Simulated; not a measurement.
Input of a run:

Contents of input.yaml:

```yaml
crystal:
  lattice:
    - [3.4333277683, 0.0, 0.0]
    - [-1.7166638842, 2.9733490669, 0.0]
    - [0.0, 0.0, 6.39995]
  atoms:
    - { symbol: Ta, position: [0.0, 0.0, 0.010597] }
    - { symbol: Se, position: [0.6666666667, 0.3333333333, 0.743908] }
    - { symbol: S, position: [0.3333333333, 0.6666666667, 0.245495] }
hamiltonian:
  xc: lda
  pseudopotentials: { kind: paw }
  hubbard: { sites: [{ species: Ta, l: d, u_eff: 1.0 }] }
kpoints:
  mp_grid: { grid: [9, 9, 4] }
scf:
  occupations: { method: fermi_dirac, width: 0.05 }
output:
  forces: true
  stress: true
  eigenvalues: true
  write_density: true
  write_potential: true
  elf: true
  volumetric_format: npy
relax:
  f_tol: 0.01
  max_steps: 40
  cell: { stress_tol: 0.05 }
```

Potentials or basis: built-in PAW.

Command:

```sh
$ dft run input.yaml --threads 2 --pin off --max-ram 5632MiB --backend cpu --events-out ev --progress --plain --runs-dir out
```

Q: Predict the space group after relaxing (to 0.05 Å).

A: P3m1 (No. 156).

Q: Predict the relaxed cell.

A: a = 3.353 Å, b = 3.353 Å, c = 5.927 Å, α = 90.00°, β = 90.00°, γ = 120.00°.

Q: Predict the relaxed volume.

A: 19.23 Å³/atom.

Q: Predict the band gap on the k mesh.

A: None (metal or under the smearing width).

The path:
| step | energy change (eV) | largest force (eV/Å) | volume (Å³) |
| --- | --- | --- | --- |
| 1 | 0.0000 | 0.6104 | 65.33 |
| 2 | -0.0311 | 1.0060 | 56.33 |
| 3 | -0.1080 | 0.0435 | 58.91 |
| 4 | -0.1128 | 0.0409 | 57.39 |
| 5 | -0.1130 | 0.0171 | 57.79 |
| 6 | -0.1130 | 0.0003 | 57.70 |
| 7 | -0.1120 | 0.0001 | 57.70 |

Caveat: the plane-wave basis is chosen anew once the cell has moved, so the energies of steps on either side of that aren't comparable; U without spin polarisation on a metal has little footing; the PAW data sets come from PBE, with cores solved anew for the run's functional, which leaves a small shift of forces and pressure. Spin-orbit coupling is left out, which matters for the levels of Ta.

The LDA+U cell relaxation behind this (3 atoms in its input) took 33 s (wall time) on 2 threads of Arm Neoverse V2, with a peak memory of 0.45 GiB. The host was shared, and the program was a development build.
